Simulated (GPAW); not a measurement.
# TaS2 (P-3m1) in GPAW: a series of runs, part 2 of 2

GPAW 26.7.0.

## Step 3: Fermi surface, PBE

File run.py:

```python
import json
import numpy as np
from ase.dft.bandgap import bandgap
from ase.io import read, write
from ase.units import GPa
from gpaw import GPAW, PW

atoms = read('TaS2.xyz')

calc = GPAW(mode=PW(600),
            xc='PBE',
            kpts={'size': (9, 9, 5), 'gamma': True},
            occupations={'name': 'fermi-dirac', 'width': 0.05},
            setups={'S': 'v3'},
            nbands=-13,
            convergence={'density': 1e-05, 'energy': 1e-05},
            maxiter=150,
            txt='gpaw.txt')
atoms.calc = calc
energy = atoms.get_potential_energy()
forces = atoms.get_forces()
stress = atoms.get_stress()
calc.write('gs.gpw')
write('result.traj', atoms)
print(f'Energy: {energy:.6f} eV')
print('Forces (eV/A):')
print(forces.round(4))
print('Stress (GPa):', (stress / GPa).round(3))
print('Fermi level:', round(calc.get_fermi_level(), 4), 'eV')
print(f'Gap: {bandgap(calc)[0]:.4f} eV, direct: {bandgap(calc, direct=True)[0]:.4f} eV')

size = (14, 14, 8)
dense = calc.fixed_density(kpts={'size': size, 'gamma': True}, update_fermi_level=True,
                           convergence={'bands': 'CBM+2.0', 'eigenstates': 1e-7}, txt='dense.txt')
ef = dense.get_fermi_level()
index = np.round(dense.get_bz_k_points() * size).astype(int) % size
recip = 2 * np.pi * atoms.cell.reciprocal()
sheets = []
for s, e_kn in enumerate(dense.eigenvalues()):
    for n in range(e_kn.shape[1] - 2):
        if e_kn[:, n].min() < ef < e_kn[:, n].max():
            e = np.empty(size)
            e[tuple(index.T)] = e_kn[dense.get_bz_to_ibz_map(), n] - ef
            de = np.array([(np.roll(e, -1, c) - np.roll(e, 1, c)) * size[c] / 2 for c in range(3)])
            v = np.linalg.norm(np.einsum('vc,cxyz->vxyz', np.linalg.inv(recip), de), axis=0)
            w = np.exp(-(e / 0.1)**2) / (0.1 * np.pi**0.5)
            sheets.append({'spin': s, 'band': n, 'filled': (e < 0).mean(), 'dos': w.mean(), 'bottom': e.min(), 'top': e.max(),
                           'velocity': (w * v).sum() / w.sum() * 1.519267e5, 'slice': e[:, :, 0].round(3).tolist()})
            print(f'spin {s} band {n}: filled share {sheets[-1]["filled"]:.3f}, from {e.min():.3f} to {e.max():.3f} eV,',
                  f'{w.mean():.3f} states/eV, mean velocity {sheets[-1]["velocity"]:.3e} m/s')
print('Fermi level on the dense mesh:', round(ef, 4), 'eV,', len(sheets), 'sheets')
json.dump({'ef': ef, 'sheets': sheets}, open('fermi.json', 'w'))
```

File TaS2.xyz:

```xyz
3
Lattice="3.3500000000 0.0000000000 0.0000000000 -1.6750000000 2.9011851027 0.0000000000 0.0000000000 0.0000000000 5.8600000000" Properties=species:S:1:pos:R:3 pbc="T T T"
Ta     0.0000000000      0.0000000000      0.0000000000
S      1.6750000002      0.9670617008      4.3950000000
S     -0.0000000002      1.9341234019      1.4650000000
```

Potentials or basis: GPAW PAW data sets (gpaw-data 1.2.1), newer versions, pw.

Launch:

```
> OMP_NUM_THREADS=1 python run.py
```

gpaw.txt:

```text
__  _  _
 | _ |_)|_||  |
 |__||  | ||/\| - 26.7.0

Input parameters:
  mode=PW(ecut=600.0),
  convergence={'density': 1e-05, 'energy': 1e-05},
  kpts=MonkhorstPack(size=(9, 9, 5), gamma=True),
  maxiter=150,
  nbands=-13,
  occupations=Occupations(name='fermi-dirac', width=0.05),
  setups={'S': 'v3'},
  xc=XC(name='PBE')

Diagonalizing LCAO Hamiltonian
Converting LCAO to pw mode

            S

         S

       Ta

Atoms  # Å, Bohr magnetons
|   | symbol |         x |        y |        z |    initial magnetic moments |
|---|--------|-----------|----------|----------|-----------------------------|
| 0 |     Ta |  0.000000 | 0.000000 | 0.000000 | ( 0.0000,  0.0000,  0.0000) |
| 1 |      S |  1.675000 | 0.967062 | 4.395000 | ( 0.0000,  0.0000,  0.0000) |
| 2 |      S | -0.000000 | 1.934123 | 1.465000 | ( 0.0000,  0.0000,  0.0000) |

Unit cell  # Å
| periodic |         x |        y |        z |  lengths |     angles |
|----------|-----------|----------|----------|----------|------------|
|      yes |  3.350000 | 0.000000 | 0.000000 | 3.350000 |  90.000000 |
|      yes | -1.675000 | 2.901185 | 0.000000 | 3.350000 |  90.000000 |
|      yes |  0.000000 | 0.000000 | 5.860000 | 5.860000 | 120.000000 |

Number of symmetries: 12
Symmetry operations  # r_c * U_cc + t_c -> r_c
|    | kind |            matrix            |
|----|------|------------------------------|
|  0 |  σ   |  1, 1, 0,  0,-1, 0,  0, 0, 1 |
|  1 |  S6  |  1, 1, 0, -1, 0, 0,  0, 0,-1 |
|  2 |  E   |  1, 0, 0,  0, 1, 0,  0, 0, 1 |
|  3 |  C2  |  1, 0, 0, -1,-1, 0,  0, 0,-1 |
|  4 |  C2  |  0, 1, 0,  1, 0, 0,  0, 0,-1 |
|  5 |  C3  |  0, 1, 0, -1,-1, 0,  0, 0, 1 |
[... 129 lines left out ...]
xc functional:
  name: PBE with 2 nearest neighbor stencil

convergence criteria:
[... 6 lines left out ...]
|iter     | |      energy | eigst |  dens |
|---------|-|-------------|-------|-------|
|iter:   1| |  -21.482165 | +0.26 |       |
|iter:   2| |  -21.398493 | -1.44 | -1.11 |
|iter:   3| |  -20.995188 | -1.52 | -1.16 |
|iter:   4| |  -20.983024 | -2.61 | -1.60 |
|iter:   5| |  -20.977709 | -3.37 | -1.85 |
|iter:   6| |  -20.977148 | -3.76 | -2.10 |
|iter:   7| |  -20.977158 | -5.45 | -3.18 |
|iter:   8| |  -20.977161c| -6.55 | -3.68 |
|iter:   9| |  -20.977161c| -7.88c| -4.50 |
|iter:  10| |  -20.977161c| -8.56c| -5.29c|

Converged in 10 steps
Energy contributions relative to reference atoms: (reference = -445889.483730)

Energy contributions:
  Kinetic:          30.949423
  Coulomb:         -30.938672
  Zero:             -0.237214
  External:          0.000000
  Xc:              -20.743155
  Entropy:          -0.015084
  Spinorbit:         0.000000
  ----------------------------
  Free energy:     -20.984703
  Extrapolated:    -20.977161

dipole moment: (-6.014546, -10.417498, -21.041932)  # |e|*Ang

Fermi level: 7.998
Eigenvalues  # (at kpt = [0.000, 0.000, 0.000])
| band index |      eig [eV] | occ [0-2] |
|------------|---------------|-----------|
|          0 |       -60.600 |     2.000 |
|        ... |               |           |
|          4 |        -7.144 |     2.000 |
|          5 |        -5.075 |     2.000 |
|          6 |         1.033 |     2.000 |
|          7 |         3.747 |     2.000 |
|          8 |         3.747 |     2.000 |
|          9 |         6.652 |     2.000 |
[... 8 lines left out ...]
|         18 |        13.593 |     0.000 |
|         19 |        16.913 |     0.000 |
|        ... |               |           |
|         24 |        21.870 |     0.000 |

No gap
No difference between direct/indirect transitions

Forces  # eV/Ang
|        x |        y |        z |
|----------|----------|----------|
|  0.00000 |  0.00000 |  0.00000 |  # Ta   0
|  0.00000 | -0.00000 | -1.27636 |  # S    1
| -0.00000 |  0.00000 |  1.27636 |  # S    2

Stress tensor  # eV/Ang^3
|         x |         y |         z |
|-----------|-----------|-----------|
| -0.049245 |  0.000000 |  0.000000 |
|  0.000000 | -0.049245 |  0.000000 |
|  0.000000 |  0.000000 | -0.079277 |

# Writing to gs.gpw (mode='')
```

stdout:

```text
Energy: -20.977161 eV
Forces (eV/A):
[[ 0.      0.      0.    ]
 [ 0.     -0.     -1.2764]
 [-0.      0.      1.2764]]
Stress (GPa): [ -7.89   -7.89  -12.702   0.      0.      0.   ]
Fermi level: 7.9981 eV
Gap: 0.0000 eV, direct: 0.0000 eV
spin 0 band 12: filled share 0.495, from -1.271 to 1.074 eV, 0.817 states/eV, mean velocity 3.983e+05 m/s
spin 0 band 13: filled share 0.005, from -0.038 to 2.401 eV, 0.027 states/eV, mean velocity 8.802e+03 m/s
Fermi level on the dense mesh: 8.033 eV, 2 sheets
```

dense.txt:

```text
Diagonalizing LCAO Hamiltonian
Converting LCAO to pw mode
convergence criteria:
- Maximum integral of absolute [eigenst]ate change: 1e-07 eV^2 / valence electron
maximum number of iterations: 150

SCF iterations
|iter     | |      energy | eigst |  dens |
|---------|-|-------------|-------|-------|
|iter:   1| |             | +0.31 |       |
|iter:   2| |             | -1.09 |       |
|iter:   3| |             | -2.60 |       |
|iter:   4| |             | -3.84 |       |
|iter:   5| |             | -5.21 |       |
|iter:   6| |             | -6.42 |       |
|iter:   7| |             | -7.33c|       |
SCF steps: 7
  __  _  _
 | _ |_)|_||  |
 |__||  | ||/\| - 26.7.0

Input parameters:
  mode=PW(ecut=600.0),
  convergence={'bands': 'CBM+2.0', 'eigenstates': 1e-07},
  gpts=array([20, 20, 35]),
  kpts=MonkhorstPack(size=(14, 14, 8), gamma=True),
  maxiter=150,
  nbands=-13,
  occupations=Occupations(name='fermi-dirac', width=0.05),
  setups={'S': 'v3'},
  xc=XC(name='PBE')
```

Results:

| Quantity | Value |
| --- | --- |
| Free energy | -20.9847 eV |
| Pressure | 9.5 GPa |
| Largest force | 1.276 eV/Å |
| Band gap on the k mesh | none (metal or under the smearing width) |

Forces on the atoms (eV/Å):
```
Ta   0.000  0.000  0.000
S    0.000  0.000 -1.276
S    0.000  0.000  1.276
```

Stress tensor (GPa, compression positive):
```
 7.89  0.00  0.00
 0.00  7.89  0.00
 0.00  0.00 12.70
```

Caveat: this functional lacks dispersion, which binds the layers, so the pressure and a relaxed spacing across them are unreliable; forces of over 1 eV/Å show positions far from the minimum, so gaps and moduli don't describe the material at rest. Spin-orbit coupling is left out, which matters for the levels of Ta.
